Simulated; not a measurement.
BaO: what symmetry allows forces and stress to be

```xyz
4
Lattice="4.7565 0.2016 0.0302 0.2016 4.7565 -0.0302 0.0251 -0.0251 4.3047" Properties=species:S:1:pos:R:3 pbc="T T T"
Ba    0.2901    2.1889    0.9440
Ba    2.1643    0.3147    3.2090
O     2.5325    2.4828    0.0758
O    -0.0038   -0.0534    0.0758
```

All numbers below come from an electronic-structure code, DFT PBEsol, scalar-relativistic, plane waves, PAW.

Plane waves to 420 eV, a k mesh through Γ of 6×6×8 on the computed 4-atom cell and Gaussian smearing (0.02 eV); no spin polarisation.

This distorted cell has space group Cm, with 2 operations.

**Question.** Without a calculation: in which directions can each atom feel a force?

**Answer.** A force must be left unchanged by every operation that keeps its atom in place, so it lies in the space that those operations leave fixed. Atoms that the group maps onto each other feel forces of one size.
```
atom site symmetry operations at the site equivalent to atom allowed force (Cartesian)
 Ba1              m                       2                   1  in the plane normal to (0.71, 0.71, 0.00)
 Ba2              m                       2                   2  in the plane normal to (0.71, 0.71, 0.00)
  O3              1                       1                   3                              any direction
  O4              1                       1                   3                              any direction
```

That leaves 7 independent force components of 12, tied by 2 conditions that the forces sum to zero, so 5 remain. A relaxation in this cell that keeps the symmetry moves the atoms in these directions alone.

**Question.** And the stress tensor?

**Answer.** It must be invariant under the point group, which leaves 4 independent components: xx = yy. Further linear relations between components hold in this frame.

**Question.** Do the computed values obey this?

**Answer.** Yes. Forces (eV/Å):
```
Ba1 -1.673  1.673  0.564
Ba2  1.510 -1.510  0.252
O3   0.051 -0.112 -0.408
O4   0.112 -0.051 -0.408
```

Stress (GPa, compression positive, xx yy zz yz xz xy): -2.28 -2.28 -1.27 3.18 -3.18 -4.92. The program imposes the same operations on density, forces and stress, so this confirms the analysis and is no independent test of the calculation.

This form isn't the usual stable structure of the compound.

Time and hardware: the PBEsol single point behind this (4 atoms in its input) took 33 s on one thread (processor not recorded). Command: `dft run input.yaml --threads 1 --pin off --max-ram 1331MiB --backend cpu --events-out ev --progress --plain --runs-dir out`. The program was a development build.
